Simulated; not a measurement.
Si: what changed settings do

The reference input for the program (plane-wave DFT with PAW):

```yaml
crystal:
  lattice:
    - [0.0, 2.7218511865, 2.7218511865]
    - [2.7218511865, 0.0, 2.7218511865]
    - [2.7218511865, 2.7218511865, 0.0]
  atoms:
    - { symbol: Si, position: [0.25, 0.25, 0.25] }
    - { symbol: Si, position: [0.0, 0.0, 0.0] }
basis:
  ecutwfc: 420
kpoints:
  mp_grid: { grid: [8, 8, 8] }
hamiltonian:
  xc: pbe
scf:
  occupations: { method: gaussian, width: 0.1 }
output:
  forces: true
  stress: true
  eigenvalues: true
```

Command:

```bash
dft run input.yaml --threads 1 --pin off --max-ram 1331MiB --backend cpu --events-out ev --progress --plain --runs-dir out
```

The run converges in 6 SCF iterations on 29 irreducible k-points: pressure 1.34 GPa, gap on the sampled k-points 0.63 eV. It ran for 1.3 s on 1 thread of Arm Neoverse N1 (shared host), peak memory 0.27 GiB.

These settings were drawn at random to show what each does; none of the numbers is a converged property of the crystal. Each trial's input is given as a difference from the reference's; energies are extrapolated to zero smearing where there is one, and pressure is positive in compression.

Trial 1 (volume scaled):

```diff
 crystal:
   lattice:
-    - [0.0, 2.7218511865, 2.7218511865]
-    - [2.7218511865, 0.0, 2.7218511865]
-    - [2.7218511865, 2.7218511865, 0.0]
+    - [0.0, 2.7017427537, 2.7017427537]
+    - [2.7017427537, 0.0, 2.7017427537]
+    - [2.7017427537, 2.7017427537, 0.0]
 basis:
-  ecutwfc: 420
+  ecutwfc: 550
+  ecutrho_ratio: 8
 kpoints:
-  mp_grid: { grid: [8, 8, 8] }
+  mp_grid: { grid: [1, 3, 3] }
 hamiltonian:
-  xc: pbe
+  xc: lda
 scf:
-  occupations: { method: gaussian, width: 0.1 }
+  occupations: { method: tetrahedron_uncorrected }
+  mixing: { beta: 0.47, ndim: 3, globalisation: backtrack }
+  initial_density: { chi_scale: 0, normalization: atom }
+  max_iter: 94
 output:
+  dos: { method: smearing }
```

What happens?

The run converges in 7 SCF iterations on 4 irreducible k-points: pressure 8.99 GPa, largest force 0.046 eV/Å, gap on the sampled k-points 0.42 eV. It took 0.81 s. It warns that the printed bands weren't solved further after the SCF; that the mesh lowers the symmetry.

Trial 2 (origin moved):

```diff
 crystal:
   atoms:
-    - { symbol: Si, position: [0.25, 0.25, 0.25] }
-    - { symbol: Si, position: [0.0, 0.0, 0.0] }
+    - { symbol: Si, position: [0.495, 0.6, 0.727] }
+    - { symbol: Si, position: [0.245, 0.35, 0.477] }
 basis:
-  ecutwfc: 420
+  ecutwfc: 630
 hamiltonian:
+  dispersion: none
 scf:
-  occupations: { method: gaussian, width: 0.1 }
+  occupations: { method: tetrahedron_uncorrected }
+  n_extra_bands: 3
```

What does the program give?

The run converges in 6 SCF iterations on 29 irreducible k-points: pressure 1.34 GPa, gap on the sampled k-points 0.63 eV. It took 2.3 s. It warns that the printed bands weren't solved further after the SCF.

Trial 3 (volume scaled):

```diff
 crystal:
   lattice:
-    - [0.0, 2.7218511865, 2.7218511865]
-    - [2.7218511865, 0.0, 2.7218511865]
-    - [2.7218511865, 2.7218511865, 0.0]
+    - [0.0, 2.5873912095, 2.5873912095]
+    - [2.5873912095, 0.0, 2.5873912095]
+    - [2.5873912095, 2.5873912095, 0.0]
   atoms:
-    - { symbol: Si, position: [0.25, 0.25, 0.25] }
+    - { symbol: Si, position: [0.25, 0.25, 0.25], spin: 0.5 }
 kpoints:
-  mp_grid: { grid: [8, 8, 8] }
+  mp_grid: { grid: [4, 4, 4], shift: [0.25, 0.25, 0.25] }
 hamiltonian:
+  dispersion: d3bj
 scf:
+  lower_state_search: "off"
+  algorithm: density_mixing
+  max_iter: 67
 output:
+  populations: true
+magnetization:
+  spin_polarized: true
```

What does the program give?

The run converges in 13 SCF iterations on 20 irreducible k-points: pressure 18.06 GPa, largest force 0.039 eV/Å, gap on the sampled k-points 0.50 eV, cell moment 0.00 μB. It took 5 s. It warns that the starting moments were lost; that the mesh lowers the symmetry.

Trial 4:

```diff
 hamiltonian:
+  dispersion: d3bj
 scf:
-  occupations: { method: gaussian, width: 0.1 }
+  occupations: { method: fermi_dirac, width: "600 K" }
```

What happens?

The run converges in 6 SCF iterations on 29 irreducible k-points: pressure -1.08 GPa, gap on the sampled k-points 0.63 eV. It took 1.3 s.

Trial 5:

```diff
 kpoints:
-  mp_grid: { grid: [8, 8, 8] }
+  mp_grid: { grid: [2, 2, 2], shift: [0.25, 0.25, 0.25] }
 hamiltonian:
+  dispersion: rvv10
 scf:
-  occupations: { method: gaussian, width: 0.1 }
+  occupations: { method: tetrahedron_uncorrected }
+  algorithm: density_mixing
+  max_iter: 80
```

What does the program give?

The program refuses the input:

```text
Error: inconsistent input (hamiltonian.dispersion, hamiltonian.xc): `dispersion: rvv10` has no transferable b for PBE exchange — Sabatini et al. (2013) fitted b=6.3 to rPW86, and the PBE refits of Peng & Perdew (2017) are task-dependent (b=6.6 S22 / b=10.0 layered). Use `xc: {exchange: rpw86 …
```

Next try, with these keys changed back:

```diff
 hamiltonian:
-  dispersion: rvv10
```

The run converges in 6 SCF iterations on 4 irreducible k-points: energy 559 meV per atom above the reference, pressure 4.96 GPa, largest force 0.099 eV/Å, gap on the sampled k-points 1.15 eV. It took 0.59 s. It warns that the printed bands weren't solved further after the SCF; that the mesh lowers the symmetry.

Trial 6 (volume scaled):

```diff
 crystal:
   lattice:
-    - [0.0, 2.7218511865, 2.7218511865]
-    - [2.7218511865, 0.0, 2.7218511865]
-    - [2.7218511865, 2.7218511865, 0.0]
+    - [0.0, 2.4663536809, 2.4663536809]
+    - [2.4663536809, 0.0, 2.4663536809]
+    - [2.4663536809, 2.4663536809, 0.0]
 kpoints:
-  mp_grid: { grid: [8, 8, 8] }
+  mp_grid: { grid: [2, 6, 5] }
 scf:
-  occupations: { method: gaussian, width: 0.1 }
+  occupations: { method: gaussian }
+  mixing: { algorithm: anderson, ndim: 12, globalisation: backtrack }
+  initial_density: { chi_scale: 0, normalization: atom }
+  max_iter: 50
```

How does this run end?

The run converges in 7 SCF iterations on 32 irreducible k-points: energy 954 meV per atom above the reference, pressure 53.99 GPa, largest force 0.128 eV/Å, no gap. It took 1.4 s. It warns that the mesh lowers the symmetry.